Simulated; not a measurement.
Calculated ¹⁷O NMR of the central transition for Na₂PH₃O₅

Cell: a computed structure from the Materials Project (it need not be an observed phase), taken as it stands.

```cif
data_Na2PH3O5
_symmetry_space_group_name_H-M 'P-1'
_symmetry_Int_Tables_number 2
_cell_length_a 5.6849
_cell_length_b 5.7677
_cell_length_c 8.0524
_cell_angle_alpha 104.268
_cell_angle_beta 108.556
_cell_angle_gamma 101.689
loop_
_atom_site_label
_atom_site_type_symbol
_atom_site_symmetry_multiplicity
_atom_site_Wyckoff_symbol
_atom_site_fract_x
_atom_site_fract_y
_atom_site_fract_z
Na1 Na 2 i 0.4836 0.3341 0.7856
Na3 Na 2 i 0.2637 0.7226 0.5635
H5 H 2 i 0.2502 0.1394 0.0602
H7 H 2 i 0.1981 0.7139 0.8826
H9 H 2 i 0.0579 0.4259 0.8447
P P 2 i 0.1286 0.0868 0.2934
O13 O 2 i 0.1928 0.2873 0.4792
O15 O 2 i 0.8351 0.0120 0.1663
O17 O 2 i 0.2200 0.8577 0.3101
O19 O 2 i 0.2979 0.2307 0.1968
O21 O 2 i 0.2301 0.5578 0.9027
```

One atom of each set is listed.

All values are calculated (DFT, r2SCAN, plane waves and PAW, scalar-relativistic, 500 eV cutoff, Γ-centred 5×4×3 k-points, Fermi–Dirac smearing 0.02 eV), not measured.

¹⁷O has I = 5/2 and Q = -25.58 mb (Pyykkö 2018); at 28.2 T its Larmor frequency is ν₀ = 162.8 MHz. Only the quadrupole interaction is simulated: positions count from each site's isotropic chemical shift, and J coupling is left out, as are shift anisotropy and dipolar coupling, which fast spinning averages.

Q: Simulate the second-order pattern (fast magic-angle spinning, Gaussian broadening 0.4 kHz) of site O21 (2 H at 0.99 Å, angle 107°; also 3 Na at 2.36–3.15 Å).

A: The calculation gives C_Q = 8.29 MHz and η = 0.84, so ν_Q = 1.24 MHz and the centre of gravity lies at -19.2 ppm (-3.13 kHz).

```csv
offset (kHz),height
-7.485,0
-7.282,1
-7.078,4
-6.875,8
-6.672,12
-6.469,17
-6.266,20
-6.063,21
-5.860,22
-5.657,23
-5.454,23
-5.250,25
-5.047,26
-4.844,27
-4.641,29
-4.438,31
-4.235,36
-4.032,51
-3.829,80
-3.626,100
-3.423,99
-3.219,96
-3.016,91
-2.813,77
-2.610,64
-2.407,57
-2.204,51
-2.001,47
-1.798,44
-1.595,41
-1.391,39
-1.188,37
-0.985,35
-0.782,34
-0.579,32
-0.376,30
-0.173,24
0.030,12
0.233,2
0.436,0
```

The largest force is 0.6 eV/Å, so the atoms aren't at the calculated equilibrium and relaxing them would move these values.

Run time: the run behind this (22 atoms in its input) needed 76 s of wall time on one thread of Arm Neoverse V2. Launch command: `dft run input.yaml --threads 1 --pin off --max-ram 2560MiB --backend cpu --events-out ev --progress --plain --runs-dir out`. The host was shared, so the time is rough. The program was a development build.
